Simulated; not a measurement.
## TaRu: zone-centre modes under pressure

TaRu, P4/mmm, a = 3.061 Å, c = 3.417 Å. The structure is a COD entry; whether it is the stable form wasn't checked. The program: PBE, PAW, 420 eV, Γ-centred 14×14×12 mesh on 2 atoms, Fermi-Dirac smearing 0.15 eV; no spin polarisation. Cell and atoms are relaxed at each pressure with the symmetry kept; optical modes at Γ by linear response, in cm⁻¹, matched by rank (the highest 2 distinct ones).

| P (GPa) | V (Å³/atom) | ω1 | ω2 |
| --- | --- | --- | --- |
| 0 | 16.009 | 143.3 | 145.2 |
| 2 | 15.884 | ? | ? |
| 6 | 15.648 | 154.6 | 155.4 |

**Question.** Get each mode's Grüneisen parameter γ = −d ln ω/d ln V from the other rows and predict the missing frequencies.

**Answer.** ln(V/V0) = 0.0000, -0.0078, -0.0228; a line through ln(ω/ω0) of the 2 known rows gives ω1: γ = 3.329, predicted 147.1, computed 147.2; ω2: γ = 2.978, predicted 148.6, computed 148.7. The worst miss is 0.1 %, or 3 % of the shift under pressure, so a constant γ serves at that level. In a metal these frequencies hang on the mesh and smearing.

Spin–orbit coupling is left out, which can shift energies with elements as heavy as these.

Timing: 3 timed runs behind this (PBE phonon) needed 89 s to 1.8 min of wall time each, on one thread of Arm Neoverse V2. Launch command: `dft run input.yaml --threads 1 --pin off --max-ram 3072MiB --backend cpu --events-out ev --progress --plain --runs-dir out`. The hosts were shared, and the program was a development build.
